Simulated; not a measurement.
# Where the states of NiSe lie

```
CELL_PARAMETERS angstrom
3.65627 0.00000 0.00000
-1.82814 3.16643 0.00000
0.00000 0.00000 5.24951
ATOMIC_POSITIONS crystal
Ni 0.00000 0.00000 0.00000
Ni 0.00000 0.00000 0.50000
Se 0.33333 0.66667 0.25000
Se 0.66667 0.33333 0.75000
```

Structure from Materials Project entry mp-662 (possibly hypothetical), not relaxed further.

Spin polarisation is left out, and whether a magnetic state lies lower isn't shown here.

Theory: DFT, r2SCAN, all-electron LAPW, scalar-relativistic.

Numerical set-up: a Γ-centred 10×10×6 k mesh, Fermi–Dirac smearing of 0.05 eV, basis error target 1 meV/atom, no spin polarisation.

States per eV and cell, averaged over 0.6 eV, from -7.6 to 6.6 eV, with energies (bin centres) from the Fermi level; empty bins are left out. The partial columns, the largest 4 alone, are projections on Löwdin-orthogonalised atomic shells (those that the program's projection atoms carry: the occupied ones and, for some elements, an empty d or f shell; other empty shells have no column), summed over atoms of an element. Weights on diffuse s and p shells depend on that basis and aren't pure angular character.

```tsv
E (eV)	total	Ni 3d	Se 4p	Ni 4s	Se 4s
-7.4	1.41	0.09	0.99	0.27	0.03
-6.8	2.36	0.20	1.77	0.29	0.07
-6.2	1.62	0.21	1.18	0.14	0.06
-5.6	1.53	0.25	1.12	0.09	0.04
-5.0	3.14	0.79	2.17	0.10	0.03
-4.4	4.33	1.43	2.74	0.06	0.02
-3.8	4.52	2.05	2.33	0.03	0.01
-3.2	1.29	0.93	0.33	0.01	0.00
-2.6	2.69	2.45	0.17	0.01	0.00
-2.0	9.37	8.96	0.20	0.06	0.02
-1.4	8.09	7.30	0.58	0.08	0.06
-0.8	3.75	2.97	0.60	0.04	0.09
-0.2	2.74	1.77	0.78	0.04	0.10
0.4	3.06	1.62	1.25	0.06	0.06
1.0	2.71	1.25	1.32	0.04	0.02
1.6	0.74	0.32	0.39	0.01	0.00
3.4	0.16	0.01	0.01	0.10	0.00
4.0	0.88	0.04	0.11	0.49	0.01
4.6	1.82	0.07	0.26	0.77	0.05
5.2	2.59	0.09	0.40	0.92	0.12
5.8	1.01	0.03	0.16	0.36	0.03
6.4	1.19	0.02	0.10	0.21	0.02
```

Question: Which of the resolved shells contributes most within 0.3 eV of the Fermi level?

Answer: Ni 3d, with 57 % of all states there; Se 4p follows with 36 %.

Question: Where is the centre of the filled Ni 3d states between -14 eV and the top of the filled states?

Answer: -2.16 eV from the Fermi level.

Run time: the run behind this (4 atoms in its input) took 1.8 min on one thread (processor not recorded). The program was a development build.
